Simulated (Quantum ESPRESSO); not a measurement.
## P2Ru under changes of volume

One of the cells (14.424 Å³/atom); the others are scaled copies at fixed shape and fractional positions:

```
Ru P
1.0
     5.11690    0.00000    0.00000
     0.00000    5.89150    0.00000
     0.00000    0.00000    2.87090
Ru P
2 4
Direct
  0.50000 0.50000 0.50000
  0.00000 0.00000 0.00000
  0.33830 0.87270 0.50000
  0.66170 0.12730 0.50000
  0.83830 0.62730 0.00000
  0.16170 0.37270 0.00000
```

| Item | Value |
| --- | --- |
| Program | Quantum ESPRESSO 7.5 |
| Functional | PBE |
| Potentials or basis | SSSP 1.3 efficiency PBE |
| Cutoff | 816 eV |
| Density cutoff | 5987 eV |
| k mesh | 5 × 5 × 9 |
| Occupations | fermi-dirac, width 0.05 eV |
| Spin | no spin polarisation |

```csv
volume (Å³/atom),energy over the lowest point (meV/atom),pressure (GPa),gap on the mesh (eV)
13.559,?,?,?
13.847,33.74,13.3,0.64
14.136,14.23,8.3,0.65
14.424,3.28,3.8,0.65
14.713,0.00,-0.2,0.64
15.001,3.59,-3.8,0.63
15.290,13.31,-7.0,0.62
```

Q: What does the run at 13.559 Å³/atom give?

A: Energy over the lowest point 62.83 meV/atom; pressure 18.9 GPa; gap on the mesh 0.63 eV.

Worked out: A Birch-Murnaghan fit of order 3 (a polynomial in V^(-2/3)) to the other rows has its minimum at 14.70 Å³/atom with B0 = V·E''(V) = 195 GPa and B' = 4.6 at fixed shape and positions, which overstates the stiffness. It gives 62.75 meV/atom at 13.559 Å³/atom, against the run's 62.83, and -dE/dV = 19.0 GPa, against 18.9. A parabola through the other rows of the gap, of slope 0.682 eV per unit of ln V there, extrapolates to 0.63 eV, against the run's 0.63.

Energies are extrapolated to zero smearing.

Caveats: an odd mesh through Γ misses points on the zone boundary, where band edges often lie. Spin-orbit coupling on Ru is left out.

Time and hardware: 7 timed runs behind this (PBE single point; inputs of 6 atoms) took 68 to 80 s of wall time each (median 75 s), on 2 MPI ranks of Intel Xeon Platinum 8259CL (Skylake/Cascade Lake). Launch command: `OMP_NUM_THREADS=1 mpirun -n 2 pw.x -nk 2 -in pw.in > pw.out`. The hosts were shared, so the times are rough.
